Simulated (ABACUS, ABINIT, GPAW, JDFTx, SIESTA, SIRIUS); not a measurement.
## BiClO: programs and potentials compared

```xyz
6
Lattice="3.8855 0.0000 0.0000 0.0000 3.8855 0.0000 0.0000 0.0000 7.3489" Properties=species:S:1:pos:R:3 pbc="T T T"
Bi    0.0477    1.8618    4.9401
Bi    1.9218   -0.0387    2.4231
Cl    1.9604   -0.0064    6.2704
Cl   -0.0311    1.9213    1.1132
O     1.8972    1.9548    3.6835
O    -0.0237   -0.1101    3.6663
```

Atoms were shifted at random by some hundredths of an Å from the given cell, which wasn't relaxed again for these runs.

Alike in all runs: task single point; functional PBEsol; k mesh 7 × 7 × 4; occupations fermi-dirac, width 0.05 eV; no spin polarisation; no spin-orbit coupling. Pressure is positive in compression and, in plane waves, holds the error of the finite cutoff.

```tsv
program and potentials	plane-wave cutoff (eV)	notes	pressure (GPa)	largest force (eV/Å)	energy over the undisturbed cell (meV/atom)
ABINIT, PseudoDojo NC SR PBEsol v0.4.1 standard	1143	-	0.58	0.783	-
JDFTx, PseudoDojo-SR-PBEsol-0.4.1-standard with smoothed tails	1143	-	0.58	0.783	-
SIESTA, files PseudoDojo sr-pbesol-0.4.1-standard, DZP (energy shift 0.003 Ry; two zetas on semicore shells)	-	atomic basis	2.88	0.922	12.10
ABACUS, PseudoDojo NC SR 0.4.1 PBEsol standard, plane waves	1143	-	?	?	?
SIRIUS, PseudoDojo 0.4.1 PBEsol standard (scalar relativistic)	1152	-	0.58	0.783	-
GPAW, PAW data sets generated for this functional	800	-	-0.17	0.740	-
```

Q: Estimate from the other rows what the run with ABACUS, PseudoDojo NC SR 0.4.1 PBEsol standard, plane waves gave.

A: Pressure 0.58 GPa; largest force 0.782 eV/Å; energy over the undisturbed cell 10.59 meV/atom. The other rows, which needn't bracket it: pressure -0.17 to 2.88; largest force 0.740 to 0.922; energy over the undisturbed cell 12.10.

Wall times with 6 atoms in the input: PBEsol single point in GPAW, 2 min on 4 MPI ranks. Each time covers all that its run computed. The hosts were shared with other jobs, which can slow a run.
